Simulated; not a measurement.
## InAs under changes of volume

One of the cells (28.529 Å³/atom); the others are scaled copies at fixed shape and fractional positions:

```
In As
1.0
     4.31140    0.00000    0.00000
    -2.15570    3.73378    0.00000
     0.00000    0.00000    7.08879
In As
2 2
Direct
  0.33333 0.66667 0.00059
  0.66667 0.33333 0.50059
  0.33333 0.66667 0.37491
  0.66667 0.33333 0.87491
```

Measurements of this composition are mostly on another form, of space group No. 216.

* Program: an electronic-structure code
* Functional: LDA
* Potentials or basis: built-in PAW
* Cutoff: 420 eV (not typed: the program's choice for these potentials)
* k mesh: 7 × 7 × 4
* Occupations: fermi-dirac, width 0.05 eV
* Spin: no spin polarisation

```csv
volume (Å³/atom),energy over the lowest point (meV/atom),pressure (GPa),largest force (eV/Å)
26.817,2.01,1.2,0.015
27.387,0.00,-0.1,0.009
27.958,2.42,-1.3,0.004
28.529,8.77,-2.3,0.001
29.099,18.59,-3.2,0.006
29.670,31.51,-4.0,0.010
30.240,?,?,?
```

Problem. What does the run at 30.240 Å³/atom give?

Solution. Energy over the lowest point 47.14 meV/atom; pressure -4.7 GPa; largest force 0.014 eV/Å.

Worked out: A Birch-Murnaghan fit of order 3 (a polynomial in V^(-2/3)) to the other rows has its minimum at 27.35 Å³/atom with B0 = V·E''(V) = 60 GPa and B' = 4.8 at fixed shape and positions, which overstates the stiffness. It gives 47.14 meV/atom at 30.240 Å³/atom, against the run's 47.14, and -dE/dV = -4.7 GPa, against -4.7.

Energies are extrapolated to zero smearing.

Caveats: the PAW data sets come from PBE, with cores solved anew for the run's functional, which leaves a small shift of forces and pressure.

Time and hardware: 7 timed runs behind this (LDA single point; inputs of 4 atoms) needed 4.9 to 6.9 s of wall time each (median 5.5 s), on one thread of Intel Xeon at 2.3 GHz. Launch command: `dft run input.yaml --threads 1 --pin off --max-ram 3584MiB --backend cpu --events-out ev --progress --plain --runs-dir out`. The hosts were shared, so the times are rough. The program was a development build.
